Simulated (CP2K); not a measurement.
Runs of CP2K 2026.2 on SnS. The structure is cubic, space group Fm-3m (No. 225). The conventional cell has a = 5.800 Å, b = 5.800 Å, c = 5.800 Å, α = 90.00°, β = 90.00°, γ = 90.00°. Sn (site symmetry m-3m) is surrounded by 6 S at 2.90 Å. Around S (site symmetry m-3m) lie 6 Sn at 2.90 Å. Measurements of this composition are mostly on another form, of space group No. 62.

```tsv
potentials or basis	gap on the mesh (eV)	pressure (GPa)
POTENTIAL_UZH Sn GTH-SCAN-q4, S GTH-SCAN-q6; DZVP-MOLOPT-SR-GTH basis	(a)	-1.8
GTH_POTENTIALS Sn GTH-PADE-q4, S GTH-PADE-q6; DZVP-MOLOPT-SR-GTH basis	0.55	(c)
GTH_POTENTIALS Sn GTH-PBE-q4, S GTH-PBE-q6; DZVP-MOLOPT-SR-GTH basis	0.62	(b)
GTH_POTENTIALS Sn GTH-PBE-q4, S GTH-BLYP-q6; DZVP-MOLOPT-SR-GTH basis	0.63	2.3
POTENTIAL_UZH Sn GTH-PBE0-q4, S GTH-PBE0-q6; DZVP-MOLOPT-SR-GTH basis	0.63	1.4
```

Alike in all rows: task single point; level PBE; no spin polarisation; cell as given; k mesh 8 × 8 × 8; smearing fermi-dirac 0.05 eV.

**Question.** Estimate the missing entries.

**Answer.** (a) 0.54; (b) 2.2; (c) -1.5.

Caveats: spin-orbit coupling is left out, which moves the levels of the heavy elements; the basis of atomic orbitals isn't converged, which shifts pressures, moduli and gaps; the potentials were made for another functional, which shifts forces and pressure (some runs).

A k mesh can miss the band edges, and the runs leave out spin-orbit coupling on Sn.

Timing: 3 timed runs behind this (PBE single point; inputs of 2 atoms) took 20 s of wall time each, on one thread of Arm Neoverse V1. Launch command: `OMP_NUM_THREADS=1 cp2k.psmp -i sns_scf.inp -o sns_scf.out`. The hosts were shared, so the times are rough.
